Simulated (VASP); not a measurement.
**AlPt3 in VASP: the effect of Hubbard term**

AlPt3:

```
Pt Al
1.0
     3.88993    0.00000    0.00000
     0.00000    3.88993    0.00000
     0.00000    0.00000    3.88993
Pt Al
3 1
Direct
  0.50000 0.00000 0.50000
  0.50000 0.50000 0.00000
  0.00000 0.50000 0.50000
  0.00000 0.00000 0.00000
```

The cell comes from a database or a generator and needn't be the stable form of this composition.

Alike in all runs:

* Program: VASP 6.6.1
* Task: density of states
* Functional: r2SCAN
* Potentials or basis: VASP PAW PBE potentials, release 64 (Pt, Al)
* Cutoff: 520 eV
* k mesh: 5 × 5 × 5
* Occupations: tetrahedron
* Spin: no spin polarisation
* Further INCAR settings: ALGO = Normal; EDIFF = 1e-07

| Hubbard term | pressure (GPa) |
| --- | --- |
| none | -0.3 |
| Pt d U = 2 eV | -4.0 |
| Pt d U = 3 eV | ? |
| Pt d U = 4 eV | -7.8 |
| Pt d U = 5 eV | -10.2 |
| Pt d U = 6 eV | -12.9 |
| Pt d U = 8 eV | -18.5 |

**Question.** What does the run with Hubbard term Pt d U = 3 eV give?

**Answer.** Pressure -5.8 GPa.

Worked out: A parabola through the other rows of the pressure, of slope -2.08 GPa per eV there, gives -5.8 GPa, against the run's -5.8.

Caveats: the PAW data sets were made with another functional, which shifts forces and pressure a little; tetrahedron occupations give inexact forces and stress in metals; U without spin polarisation on a metal has little footing (some runs); the U is typed as a test and isn't derived for this compound (some runs).

Time and hardware: 7 timed runs behind this (inputs of 4 atoms) took 81 s to 1.7 min of wall time each (median 91 s), on one MPI rank of AMD EPYC 7R13 (Zen 3). Launch command: `mpirun -np 1 vasp_std > vasp.out`. The hosts were shared with other jobs.
